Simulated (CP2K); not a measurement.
Runs of CP2K 2026.2 on GaSe. Symmetry: R3m, No. 160, trigonal system. The conventional cell has a = 3.774 Å, b = 3.774 Å, c = 26.114 Å, α = 90.00°, β = 90.00°, γ = 120.00°. Around Se (site symmetry 3m) lie 3 Ga at 2.47 Å. Around Se (site symmetry 3m) lie 3 Ga at 2.47 Å. Ga (site symmetry 3m) has 1 Ga at 2.44 Å and 3 Se at 2.47 Å as nearest neighbours. Ga (site symmetry 3m) is surrounded by 1 Ga at 2.44 Å and 3 Se at 2.47 Å. Measurements of this composition are mostly on another form, of space group No. 187.

```csv
level,potentials or basis,smearing,EPS_DEFAULT,NGRIDS,points a segment of the path (NPOINTS),CUTOFF of the grids,gap on the mesh (eV),pressure (GPa),largest force (eV/Å)
TB-mBJ,"POTENTIAL_UZH Se GTH-PBE-q6, Ga GTH-PBE-q13; TZVP-MOLOPT-PBE-GTH basis",fermi-dirac 0.01 eV,1.0E-9,4,6,675 Ry,1.48,-,-
r2SCAN,"POTENTIAL_UZH Se GTH-SCAN-q6, Ga GTH-SCAN-q13; TZVP-MOLOPT-SCAN-GTH basis",fermi-dirac 0.1 eV,1.0E-10,5,10,675 Ry,(b),-0.4,-
LDA,"GTH_POTENTIALS Se GTH-PADE-q6, Ga GTH-PADE-q13; TZVP-MOLOPT-PBE-GTH basis",fermi-dirac 0.0259 eV,1.0E-9,5,6,450 Ry,(a),-1.9,0.11
PBEsol,"POTENTIAL_UZH Se GTH-PBE-q6, Ga GTH-PBE-q13; TZVP-MOLOPT-PBE-GTH basis",fermi-dirac 0.05 eV,1.0E-9,5,6,450 Ry,1.16,(c),0.27
```

Alike in all rows: task band structure; no spin polarisation; cell as given; k mesh 8 × 8 × 8.

Estimate the missing entries.

(a) 1.07; (b) 1.68; (c) 0.4.

Caveats: the basis of atomic orbitals isn't converged, which shifts pressures, moduli and gaps; the potentials were made for another functional, which shifts forces and pressure (some runs); this is a model potential without an energy functional, so only levels have meaning (some runs); the forces don't sum to zero, a sign of grid noise (some runs); this functional lacks dispersion, which binds the layers, so the pressure and a relaxed spacing across them are unreliable (some runs).

A k mesh can miss the band edges, and the runs leave out spin-orbit coupling on Ga, Se.

Wall time of the runs with 4 atoms in the input: LDA band structure, 96 s; PBEsol band structure, 96 s; r2SCAN band structure, 3.3 min; TB-mBJ band structure, 5.5 min. They ran on 2 MPI ranks of AMD EPYC 7R43 (Zen 3). Launch command: `OMP_NUM_THREADS=1 mpirun -n 2 cp2k.psmp -i gase_bands.inp -o gase_bands.out`. Each time covers all that its run computed. The hosts were shared, so the times are rough.
